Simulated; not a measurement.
## Stress against strain in SiO2

```
CELL_PARAMETERS angstrom
-2.37405 2.37405 3.74400
2.37405 -2.37405 3.74400
2.37405 2.37405 -3.74400
ATOMIC_POSITIONS crystal
Si 0.00000 0.00000 0.00000
Si 0.75000 0.25000 0.50000
O 0.99838 0.62500 0.87338
O 0.37500 0.24838 0.37338
O 0.75162 0.12500 0.12662
O 0.87500 0.00162 0.62662
```

Atom numbers follow the list: Si1, Si2, O3, O4, O5, O6.

The conventional cell has a = 4.748 Å, b = 4.748 Å, c = 7.488 Å, α = 90.00°, β = 90.00°, γ = 90.00°. Si (atom 1) is surrounded by 4 O at 1.62 Å. Around O (atom 3) lie 2 Si at 1.62 Å.

The cell is COD entry 9006285, as deposited and not checked against the literature; nothing was relaxed.

These are results of an electronic-structure code, DFT, PBEsol, all-electron LAPW, scalar-relativistic, not measurements.

Numerical set-up: a Γ-centred 7×7×7 k mesh, Fermi–Dirac smearing of 0.03 eV, basis error target 1 meV/atom, no spin polarisation.

The strain is applied along the Cartesian axes of the cell as listed (γ is the engineering shear, twice εxy = εyz = εzx). Fractional coordinates are held (clamped ions).

σ is the change of stress from the unstrained cell, whose pressure is 1.01 GPa (positive in compression); in σ tension is positive, so slopes are stress–strain coefficients at that pressure.

Only quantities that a quadratic follows smoothly over the whole series are listed; rougher ones are left out.

```
      γ  σxy (GPa)  σyz (GPa)
-0.0300      -3.45      -5.65
-0.0200      -2.26      -3.72
 0.0000       0.00       0.00
 0.0100       1.08       1.80
 0.0200       2.13       3.57
 0.0300       3.14       5.31
```

(1) Fit the series and read off the stiffness at zero strain.

(2) One run, at γ = -0.0100, is withheld. Predict its row.

Answers

(1) Least-squares fits y = p0 + p1 x + p2 x² to the rows give σxy (GPa): p1 = 110, p2 = -170; σyz (GPa): p1 = 183, p2 = -190.

(2) The fits give -1.11, -1.85; the run gave -1.11, -1.84.

Time and hardware: 7 timed runs behind this (inputs of 6 atoms) needed 1.9 to 4.4 min of wall time each (median 4.2 min), on 2 threads of Arm Neoverse V2 or Intel Xeon Platinum 8375C (Ice Lake). Launch command: `dft run input.yaml --threads 2 --pin off --max-ram 8192MiB --backend cpu --events-out ev --progress --plain --runs-dir out`. The hosts were shared with other jobs. The program was a development build.
